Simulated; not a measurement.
**Pressure against volume in GaPt**

It was relaxed at this level from a Materials Project cell.

Method: DFT PBE, scalar-relativistic, plane waves, PAW. The final run on the 8-atom cell used 420 eV, a Γ-centred 8×8×8 mesh, 0.10 eV smearing and no spin polarisation.

```xyz
8
Lattice="4.9711 0.0000 0.0000 0.0000 4.9711 0.0000 0.0000 0.0000 4.9711" Properties=species:S:1:pos:R:3 pbc="T T T"
Ga    0.4619    0.4619    0.4619
Ga    2.0236    4.5092    2.9475
Ga    4.5092    2.9475    2.0236
Ga    2.9475    2.0236    4.5092
Pt    1.9747    1.9747    1.9747
Pt    0.5109    2.9964    4.4602
Pt    2.9964    4.4602    0.5109
Pt    4.4602    0.5109    2.9964
```

The cell was set to several volumes, with shape and atoms relaxed at each where symmetry leaves them free. Pressure is positive in compression, and energies count from the lowest row. No row has a gap on its mesh.

```
row  V (Å³/atom)  P (GPa)  ΔE (meV/atom)
  1       13.513    30.30          152.3
  2       13.974    20.46           79.7
  3       14.434        ?              ?
  4       14.895     5.54            7.7
  5       15.356     0.01            0.0
  6       15.816    -4.42            6.6
  7       16.277    -6.96           23.6
  8       16.891    -7.86           52.1
```

Q: Find B = −V·ΔP/ΔV from rows 4 and 6 and from rows 1 and 2, and from the two its slope B′ and its value B0 at zero pressure.

A: Rows 4 and 6 give −(14.895 + 15.816)/2 × (-4.42 − (5.54))/(15.816 − 14.895) = 166.1 GPa at a mean pressure of 0.56 GPa. Rows 1 and 2 give −(13.513 + 13.974)/2 × (20.46 − (30.30))/(13.974 − 13.513) = 293.4 GPa at a mean pressure of 25.38 GPa. So B′ = (293.4 − 166.1)/(25.38 − (0.56)) = 5.13 and B0 = 166.1 − 5.13 × (0.56) = 163.2 GPa. A third-order Birch–Murnaghan fit to all the energies gives B0 = 147.5 GPa and B′ = 8.2, with a misfit of 0.9 meV/atom rms that points to a change of structure or state along the series.

Q: Estimate the pressure and energy of row 3.

A: From row 5, V0 = 15.356 × (1 + (0.01)/163.2) = 15.357 Å³/atom. Murnaghan's form P = (B0/B′)·[(V0/V)^B′ − 1] gives (163.2/5.13) × [(15.357/14.434)^5.13 − 1] = 11.91 GPa; the computed pressure is 12.30 GPa, so the estimate is off by -0.39 GPa. The work of compression from row 4, with the mean of the two pressures, gives ΔE = 7.7 + (11.91 + 5.54)/2 × (14.895 − 14.434)/160.2 × 1000 = 32.8 meV/atom (1 eV/Å³ = 160.2 GPa); the computed value is 33.0 meV/atom.

These runs have no spin–orbit coupling, which can matter for Pt. All volumes keep the k mesh of the relaxed cell. Symmetry constrained the relaxation, so the result can be a saddle point.

Wall time of the runs with 8 atoms in the input, where recorded: PBE relaxation (7 runs), 2.8 to 7.9 min each; PBE cell relaxation, 7.9 min. They ran on one thread of Intel Xeon at 2.5 GHz (Skylake/Cascade Lake). Launch command: `dft run input.yaml --threads 1 --pin off --max-ram 2560MiB --backend cpu --events-out ev --progress --plain --runs-dir out`. This isn't a like-for-like benchmark. The hosts were shared, and the program was a development build.
